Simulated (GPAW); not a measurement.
Wanted: an ASE script for a GPAW 26.7.0 run.

| Property | Result |
| --- | --- |
| Task | equation of state |
| Functional | BP86 |
| Potentials or basis | PAW data sets generated in the run's folder for this functional |
| Cutoff | 600 eV |
| Basis | pw |
| k mesh | 6 × 6 × 6 |
| Occupations | fermi-dirac, width 0.05 eV |
| Spin | no spin polarisation |
| Maxiter | 150 |
| Eos scales | [0.94, 0.96, 0.98, 1.0, 1.02, 1.04, 1.06] |

The structure of HgSe lies in HgSe.cif:

```cif
data_HgSe
_cell_length_a 4.29779502
_cell_length_b 4.29779502
_cell_length_c 4.29779502
_cell_angle_alpha 60.00000000
_cell_angle_beta 60.00000000
_cell_angle_gamma 60.00000000
_space_group_name_H-M_alt 'P1'
_space_group_name_Hall 'P 1'
_space_group_IT_number 1
loop_
_space_group_symop_operation_xyz
'x,y,z'
loop_
_atom_site_label
_atom_site_type_symbol
_atom_site_symmetry_multiplicity
_atom_site_Wyckoff_symbol
_atom_site_fract_x
_atom_site_fract_y
_atom_site_fract_z
_atom_site_occupancy
Hg1 Hg 1 a 0.0000000000 0.0000000000 0.0000000000 1
Se1 Se 1 a 0.7500000000 0.7500000000 0.7500000000 1
```

One way to write it, as run:

run.py

```python
from ase.eos import EquationOfState
from ase.io import Trajectory, read
from ase.units import GPa
from gpaw import GPAW, PW, setup_paths

setup_paths.insert(0, '.')

atoms = read('HgSe.cif')

traj = Trajectory('eos.traj', 'w')
volumes, energies = [], []
for x in [0.94, 0.96, 0.98, 1.0, 1.02, 1.04, 1.06]:
    a = atoms.copy()
    a.set_cell(atoms.cell * x**(1 / 3), scale_atoms=True)
    calc = GPAW(mode=PW(600),
                xc='GGA_X_B88+GGA_C_P86',
                kpts={'size': (6, 6, 6), 'gamma': True},
                occupations={'name': 'fermi-dirac', 'width': 0.05},
                nbands=18,
                convergence={'density': 1e-05, 'energy': 1e-05},
                maxiter=150,
                txt=f'eos-{x:.2f}.txt')
    a.calc = calc
    energies.append(a.get_potential_energy(force_consistent=True))
    volumes.append(a.get_volume())
    p = -a.get_stress()[:3].mean() / GPa
    calc.write(f'eos-{x:.2f}.gpw')
    traj.write(a)
    print(f'{x:.2f} {volumes[-1]:10.4f} A^3 {energies[-1]:14.6f} eV {p:9.3f} GPa', flush=True)

v0, e0, B = EquationOfState(volumes, energies, eos='birchmurnaghan').fit()
print(f'V0 = {v0:.4f} A^3, E0 = {e0:.6f} eV, B0 = {B / GPa:.2f} GPa')
```

Potentials or basis: PAW data sets generated in the run's folder for this functional, pw.

The run is started by

```bash
$ gpaw-setup -f GGA_X_B88+GGA_C_P86 Hg Se
$ OMP_NUM_THREADS=1 python run.py
```

Results of the run:

| Property | Result |
| --- | --- |
| Equilibrium volume | 30.98 Å³/atom (rough: see the caveat) |
| Bulk modulus | 42 GPa (rough) |

Caveat: the minimum lies near or beyond the end of the volumes run.

It took 78 s on 1 thread of Arm Neoverse V1, on a shared host, peak memory 0.21 GiB.
